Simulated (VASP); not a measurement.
# MgO2 (R-3m) in VASP: a series of runs

The runs below take MgO2 through single point, with r2SCAN.

All numbers are computed with VASP 6.6.1; they aren't measurements. Logs are shortened: lines on timing, memory, paths and dates and some standing lists are left out, and cuts for length are marked.

### 1 The crystal as given

It takes space group R-3m (No. 166, trigonal). Conventional cell: a = 3.210 Å, b = 3.210 Å, c = 10.482 Å, α = 90.00°, β = 90.00°, γ = 120.00°. Around Mg (site symmetry -3m) lie 6 O at 2.11 Å. O (site symmetry 3m) is surrounded by 1 O at 1.49 Å.

The cell comes from a database or a generator and needn't be the stable form of this composition.

### 2 Single point, r2SCAN

Input file INCAR:

```
SYSTEM = MgO2
PREC = Accurate
ENCUT = 460
EDIFF = 1E-6
ISMEAR = 0
SIGMA = 0.5
LREAL = .FALSE.
LASPH = .TRUE.
NELM = 100
ALGO = Normal
ISIF = 2
LWAVE = .FALSE.
LCHARG = .FALSE.
METAGGA = R2SCAN
LMIXTAU = .TRUE.
NBANDS = 14
ADDGRID = .FALSE.
```

Input file KPOINTS:

```
Automatic mesh
0
G
  4 4 4
  0 0 0
```

Input file POSCAR:

```
MgO2
1.0
    1.6047610160      0.9265092046      3.4939788749
   -1.6047610160      0.9265092046      3.4939788749
    0.0000000000     -1.8530184092      3.4939788749
Mg O
1 2
Direct
   -0.0073000000      0.0008120000      0.0133860000
    0.5677670000      0.5546040000      0.5878110000
    0.4081100000      0.4159990000      0.4336070000
```

Potentials or basis: VASP PAW PBE potentials, release 64 (Mg, O).

Started as:

```bash
> cat potpaw_PBE.64/Mg/POTCAR potpaw_PBE.64/O/POTCAR > POTCAR
> mpirun -np 1 vasp_std > vasp.out
```

OUTCAR:

```text
SYSTEM = MgO2
   PREC = Accurate
   ENCUT = 460
   EDIFF = 1E-6
   ISMEAR = 0
   LREAL = .FALSE.
   LASPH = .TRUE.
   NELM = 100
   ISIF = 2
   METAGGA = R2SCAN

 Found     36 irreducible k-points:

 Following reciprocal coordinates:
            Coordinates               Weight
  0.000000  0.000000  0.000000      1.000000
  0.250000 -0.000000  0.000000      2.000000
 -0.000000  0.250000  0.000000      2.000000
  0.000000  0.000000  0.250000      2.000000
  0.500000 -0.000000  0.000000      1.000000
 -0.000000  0.500000  0.000000      1.000000
   k-points           NKPTS =     36   k-points in BZ     NKDIM =     36   number of bands    NBANDS=     14
   number of dos      NEDOS =    301   number of ions     NIONS =      3
   total plane-waves  NPLWV =  21952
   dimension x,y,z NGX =    28 NGY =   28 NGZ =   28
   dimension x,y,z NGXF=    56 NGYF=   56 NGZF=   56
   ions per type =               1   2
   NGX,Y,Z   is equivalent  to a cutoff of  11.77, 11.77, 11.77 a.u.
   NGXF,Y,Z  is equivalent  to a cutoff of  23.54, 23.54, 23.54 a.u.
 SYSTEM =  MgO2
   PREC   = accura    normal or accurate (medium, high low for compatibility)
   ISTART =      0    job   : 0-new  1-cont  2-samecut
   ICHARG =      2    charge: 1-file 2-atom 10-const
   ISPIN  =      1    spin polarized calculation?
   LNONCOLLINEAR =      F non collinear calculations
   LSORBIT =      F    spin-orbit coupling
   LASPH  =      T    aspherical Exc in radial PAW
   ENCUT  =  460.0 eV  33.81 Ry    5.81 a.u.   6.92  6.92  6.92*2*pi/ulx,y,z
   NELM   =    100;   NELMIN=  2; NELMDL= -5     # of ELM steps
   EDIFF  = 0.1E-05   stopping-criterion for ELM
   LREAL  =      F    real-space projection
   EDIFFG = 0.1E-04   stopping-criterion for IOM
   NSW    =      0    number of steps for IOM
   IBRION =     -1    ionic relax: 0-MD 1-quasi-New 2-CG
   NFREE  =      0    steps in history (QN), initial steepest desc. (CG)
   ISIF   =      2    stress and relaxation
   ISYM   =      2    0-nonsym 1-usesym 2-fastsym
   POTIM  = 0.5000    time-step for ionic-motion
   TEBEG  =    0.0;   TEEND  =   0.0 temperature during run
   PSTRESS=    0.0 pullay stress
   NELECT =      14.0000    total number of electrons
   NUPDOWN=      -1.0000    fix difference up-down
   EMIN   =  10.00;   EMAX   =-10.00  energy-range for DOS
   EFERMI =   0.00;   METHOD = LEGACY
   ISMEAR =     0;   SIGMA  =   0.50  broadening in eV -4-tet -1-fermi 0-gaus
   EFERMI_NEDOS =   21; number of points for ismear=-14 and -15
   IALGO  =     38    algorithm
   IMIX   =      4    mixing-type and parameters
     AMIX     =   0.40;   BMIX     =  1.00
     AMIX_MAG =   1.60;   BMIX_MAG =  1.00
  volume/ion in A,a.u.               =      10.39        70.11
  Fermi-wavevector in a.u.,A,eV,Ry     =   1.253739  2.369222 21.386457  1.571860
  Thomas-Fermi vector in A             =   2.387577
   LORBIT       =      0    0 simple, 1 ext, 2 COOP (PROOUT), +10 PAW based schemes
   METAGGA = R2SCAN    functional components
   LHFCALC =     F    Hartree Fock is set to
   AEXX    =    0.0000 exact exchange contribution
   IVDW    =     0    specifies the selected vdW correction
   LEPSILON=     F    determine dielectric tensor
   LRPA    =     F    only Hartree local field effects (RPA)
 non-spin polarized calculation
 Gauss-broadening in eV      SIGMA  =   0.50
  energy-cutoff  :      460.00
  volume of cell :       31.17
 maximum number of plane-waves:       715
   NGX = 13   NGY = 13   NGZ = 13

 number of electron      14.0000001 magnetization

 Free energy of the ion-electron system (eV)
  ---------------------------------------------------
  ext. energy  EPLUGINS =         0.00000000
  ---------------------------------------------------
  free energy    TOTEN  =       -21.44470331 eV

  energy without entropy =      -21.44456722  energy(sigma->0) =      -21.44463526

 E-fermi :   3.0745     XC(G=0): -10.7688

 val. band max:        1.8921437008   @ k =   0.5000   0.5000   0.5000
 cond. band min:       4.1070502169   @ k =   0.5000   0.5000   0.5000
 fundamental gap:      2.2149065161
 Fermi energy:         3.0744976078

 k-point     1 :       0.0000    0.0000    0.0000
  band No.  band energies     occupation
      1     -19.4657      2.00000
      2     -13.6526      2.00000
      3      -4.9848      2.00000
      4      -0.9543      2.00000
      5      -0.9108      2.00000
      6       0.9386      2.00000
      7       0.9574      2.00000
      8       6.4340      0.00000
      9       7.5338      0.00000
     10      15.2122      0.00000
     11      18.0115      0.00000
     12      18.1911      0.00000
     13      18.2347      0.00000
     14      19.8981      0.00000

 k-point     2 :       0.2500   -0.0000    0.0000
  band No.  band energies     occupation
      1     -19.1838      2.00000
      2     -13.8277      2.00000
      3      -4.6166      2.00000
      4      -2.3099      2.00000
      5      -1.1074      2.00000
      6       0.7183      2.00000
      7       0.7524      2.00000
      8       6.1979      0.00000
      9       9.6320      0.00000
     10      15.0112      0.00000
     11      15.7291      0.00000
     12      18.1103      0.00000
     13      18.6099      0.00000
     14      19.6519      0.00000

 k-point     3 :      -0.0000    0.2500    0.0000
  band No.  band energies     occupation
      1     -19.1914      2.00000
      2     -13.7977      2.00000
      3      -4.6662      2.00000
      4      -2.3898      2.00000
      5      -1.0776      2.00000
      6       0.7195      2.00000
      7       0.8103      2.00000
      8       6.2591      0.00000
      9       9.6572      0.00000
     10      14.9482      0.00000
     11      15.7715      0.00000
     12      18.1990      0.00000
     13      18.4161      0.00000
     14      19.7622      0.00000

 k-point     4 :       0.0000    0.0000    0.2500
  band No.  band energies     occupation
      1     -19.1858      2.00000
      2     -13.8195      2.00000
      3      -4.6304      2.00000
      4      -2.3327      2.00000
      5      -1.0970      2.00000
      6       0.7175      2.00000
      7       0.7692      2.00000
      8       6.2156      0.00000
      9       9.6379      0.00000
     10      14.9944      0.00000
     11      15.7329      0.00000
     12      18.1343      0.00000
     13      18.5527      0.00000
     14      19.6869      0.00000

 k-point     5 :       0.5000   -0.0000    0.0000
  band No.  band energies     occupation
      1     -18.8749      2.00000
      2     -14.0195      2.00000
      3      -4.0574      2.00000
      4      -3.6865      2.00000
      5      -1.2546      2.00000
      6       0.4937      2.00000
      7       0.7971      2.00000
      8       5.7763      0.00000
      9      11.7390      0.00000
     10      13.5181      0.00000
     11      15.5753      0.00000
     12      17.8145      0.00000
     13      18.3580      0.00000
     14      21.0629      0.00000

 k-point     6 :      -0.0000    0.5000    0.0000
  band No.  band energies     occupation
      1     -18.8930      2.00000
      2     -13.9557      2.00000
      3      -4.1682      2.00000
      4      -3.7817      2.00000
      5      -1.2314      2.00000
      6       0.5030      2.00000
      7       0.8762      2.00000
      8       5.9303      0.00000
      9      11.7403      0.00000
     10      13.5391      0.00000
     11      15.6087      0.00000
     12      17.9352      0.00000
     13      18.0247      0.00000
     14      21.0225      0.00000

 [... further k-points ...]

------------------------ aborting loop because EDIFF is reached ----------------------------------------

  FORCE on cell =-STRESS in cart. coord.  units (eV):
  Direction    XX          YY          ZZ          XY          YZ          ZX
  --------------------------------------------------------------------------------------
  -------------------------------------------------------------------------------------
  Total       -0.6898386     -0.7076710     -3.1076623     -0.1095400      0.0009064      0.0378452
  in kB      -35.4589987    -36.3756178   -159.7396665     -5.6305607      0.0465919      1.9453148
  external PRESSURE =     -77.1914277 kB  Pullay stress =       0.0000000 kB

 VOLUME and BASIS-vectors are now :
 -----------------------------------------------------------------------------
  energy-cutoff  :      460.00
  volume of cell :       31.17
      direct lattice vectors                 reciprocal lattice vectors
     1.604761016  0.926509205  3.493978875     0.311572873  0.179886682  0.095402218
    -1.604761016  0.926509205  3.493978875    -0.311572873  0.179886682  0.095402218
     0.000000000 -1.853018409  3.493978875     0.000000000 -0.359773364  0.095402218

 POSITION                                       TOTAL-FORCE (eV/Angst)
 -----------------------------------------------------------------------------------
      1.59174      0.89569      3.51808         0.124776     -0.119536     -0.510950
      0.02112     -0.04934      5.97534        -0.178604      0.084031     -1.530605
     -0.01266     -0.03994      4.39443         0.053828      0.035505      2.041555
 -----------------------------------------------------------------------------------
    total drift:                               -0.001764      0.003680      0.003614

  FREE ENERGIE OF THE ION-ELECTRON SYSTEM (eV)
  ---------------------------------------------------
  free  energy   TOTEN  =       -21.4447033071 eV

  energy  without entropy=      -21.4445672152  energy(sigma->0) =      -21.44463526
```

It took 44 s on 1 thread of Intel Xeon 6975P-C (Granite Rapids), shared host; peak memory 0.16 GiB.

These settings aren't checked as converged: the numbers below hold their error.

What came out:

| Property | Result |
| --- | --- |
| Free energy | -21.4447 eV |
| Pressure | -7.7 GPa |
| Largest force | 2.043 eV/Å |
| Band gap on the k mesh | 2.21 eV, direct |

Caveat: the k mesh is coarse (spacing up to 0.58 Å⁻¹), so the values aren't converged; the cutoff is under 1.25 times the usual one of these potentials, so pressure, stress and relaxed cells hold a basis-set (Pulay) error; the PAW data sets were made with another functional, which shifts forces and pressure a little.

### 3 Single point, r2SCAN

Edit INCAR of step 2 so:

```diff
@@ -5,3 +5,3 @@
 ISMEAR = 0
-SIGMA = 0.5
+SIGMA = 0.2
 LREAL = .FALSE.
```

KPOINTS is that of step 2.

Input file POSCAR:

```
MgO2
1.0
    1.6047610160      0.9265092046      3.4939788749
   -1.6047610160      0.9265092046      3.4939788749
    0.0000000000     -1.8530184092      3.4939788749
Mg O
1 2
Direct
    0.0000000000      0.0000000000      0.0000000000
    0.5712140000      0.5712140000      0.5712140000
    0.4287860000      0.4287860000      0.4287860000
```

Potentials or basis: VASP PAW PBE potentials, release 64 (Mg, O).

Started as:

```bash
> cat potpaw_PBE.64/Mg/POTCAR potpaw_PBE.64/O/POTCAR > POTCAR
> mpirun -np 1 vasp_std > vasp.out
```

OUTCAR:

```text
SYSTEM = MgO2
   PREC = Accurate
   ENCUT = 460
   EDIFF = 1E-6
   ISMEAR = 0
   LREAL = .FALSE.
   LASPH = .TRUE.
   NELM = 100
   ISIF = 2
   METAGGA = R2SCAN

 Found     13 irreducible k-points:

 Following reciprocal coordinates:
            Coordinates               Weight
  0.000000  0.000000  0.000000      1.000000
  0.250000 -0.000000  0.000000      6.000000
  0.500000 -0.000000  0.000000      3.000000
  0.250000  0.250000  0.000000      6.000000
  0.500000  0.250000  0.000000     12.000000
 -0.250000  0.250000  0.000000      6.000000
[... 182 lines left out ...]
  --------------------------------------------------------------------------------------
  -------------------------------------------------------------------------------------
  Total       -1.3545508     -1.3545508     -1.2130754      0.0000000      0.0000000      0.0000000
  in kB      -69.6264511    -69.6264511    -62.3543490      0.0000000      0.0000000      0.0000000
  external PRESSURE =     -67.2024171 kB  Pullay stress =       0.0000000 kB

 VOLUME and BASIS-vectors are now :
 -----------------------------------------------------------------------------
  energy-cutoff  :      460.00
  volume of cell :       31.17
      direct lattice vectors                 reciprocal lattice vectors
     1.604761016  0.926509205  3.493978875     0.311572873  0.179886682  0.095402218
    -1.604761016  0.926509205  3.493978875    -0.311572873  0.179886682  0.095402218
     0.000000000 -1.853018409  3.493978875     0.000000000 -0.359773364  0.095402218

 POSITION                                       TOTAL-FORCE (eV/Angst)
 -----------------------------------------------------------------------------------
      0.00000      0.00000      0.00000        -0.000000      0.000000     -0.000000
      0.00000      0.00000      5.98743         0.000000      0.000000      0.042280
      0.00000      0.00000      4.49451         0.000000     -0.000000     -0.042280
 -----------------------------------------------------------------------------------
    total drift:                               -0.000000      0.000000      0.000000

  FREE ENERGIE OF THE ION-ELECTRON SYSTEM (eV)
  ---------------------------------------------------
  free  energy   TOTEN  =       -21.5520348164 eV

  energy  without entropy=      -21.5520348164  energy(sigma->0) =      -21.55203482
```

stdout:

```text
POSCAR found type information on POSCAR MgO
 POSCAR found :  2 types and       3 ions
 scaLAPACK will be used
 -----------------------------------------------------------------------------
|                                                                             |
|                                                                             |
|     You enforced a specific xc type in the INCAR file but a different       |
|     I HOPE YOU KNOW WHAT YOU ARE DOING!                                     |
|                                                                             |
 -----------------------------------------------------------------------------

 LDA part: xc-table for (None), standard interpolation
 POSCAR, INCAR and KPOINTS ok, starting setup
 FFT: planning ... GRIDC
 FFT: planning ... GRID_SOFT
 FFT: planning ... GRID
 WAVECAR not read
 entering main loop
```

Run time: 19 s. Hardware: 1 thread of Intel Xeon 6975P-C (Granite Rapids), shared host; peak memory 0.16 GiB.

These settings aren't checked as converged: the numbers below hold their error.

What came out:

```
Free energy            : -21.5520 eV
Pressure               : -6.7 GPa
Largest force          : 0.042 eV/Å
Band gap on the k mesh : 2.92 eV, direct
```

Caveat: the k mesh is coarse (spacing up to 0.58 Å⁻¹), so the values aren't converged; the cutoff is under 1.25 times the usual one of these potentials, so pressure, stress and relaxed cells hold a basis-set (Pulay) error; the PAW data sets were made with another functional, which shifts forces and pressure a little.

### 4 Single point, r2SCAN

INCAR is that of step 3.

KPOINTS is that of step 3.

Input file POSCAR:

```
MgO2
1.0
    1.6047610160      0.9265092046      3.4939788749
   -1.6047610160      0.9265092046      3.4939788749
    0.0000000000     -1.8530184092      3.4939788749
Mg O
1 2
Direct
   -0.0073000000      0.0008120000      0.0133860000
    0.5677670000      0.5546040000      0.5878110000
    0.4081100000      0.4159990000      0.4336070000
```

Started as:

```bash
> cat potpaw_PBE.64/Mg/POTCAR potpaw_PBE.64/O/POTCAR > POTCAR
> mpirun -np 1 vasp_std > vasp.out
```

It took 43 s on 1 thread of Intel Xeon 6975P-C (Granite Rapids), shared host; peak memory 0.17 GiB.

These settings aren't checked as converged: the numbers below hold their error.

What came out:

```
Free energy            : -21.4447 eV
Pressure               : -7.7 GPa
Largest force          : 2.043 eV/Å
Band gap on the k mesh : 2.21 eV, direct
```

Caveat: the k mesh is coarse (spacing up to 0.58 Å⁻¹), so the values aren't converged; the cutoff is under 1.25 times the usual one of these potentials, so pressure, stress and relaxed cells hold a basis-set (Pulay) error; the PAW data sets were made with another functional, which shifts forces and pressure a little.

### 5 Single point, r2SCAN

Edit INCAR of step 4 so:

```diff
@@ -5,3 +5,3 @@
 ISMEAR = 0
-SIGMA = 0.2
+SIGMA = 0.01
 LREAL = .FALSE.
```

KPOINTS is that of step 4.

Input file POSCAR:

```
MgO2
1.0
    1.6047610160      0.9265092046      3.4939788749
   -1.6047610160      0.9265092046      3.4939788749
    0.0000000000     -1.8530184092      3.4939788749
Mg O
1 2
Direct
    0.0000000000      0.0000000000      0.0000000000
    0.5712140000      0.5712140000      0.5712140000
    0.4287860000      0.4287860000      0.4287860000
```

Started as:

```bash
> cat potpaw_PBE.64/Mg/POTCAR potpaw_PBE.64/O/POTCAR > POTCAR
> mpirun -np 1 vasp_std > vasp.out
```

It took 20 s on 1 thread of Intel Xeon 6975P-C (Granite Rapids), shared host; peak memory 0.16 GiB.

These settings aren't checked as converged: the numbers below hold their error.

What came out:

```
Free energy            : -21.5520 eV
Pressure               : -6.7 GPa
Largest force          : 0.042 eV/Å
Band gap on the k mesh : 2.92 eV, direct
```

Caveat: the k mesh is coarse (spacing up to 0.58 Å⁻¹), so the values aren't converged; the cutoff is under 1.25 times the usual one of these potentials, so pressure, stress and relaxed cells hold a basis-set (Pulay) error; the PAW data sets were made with another functional, which shifts forces and pressure a little.
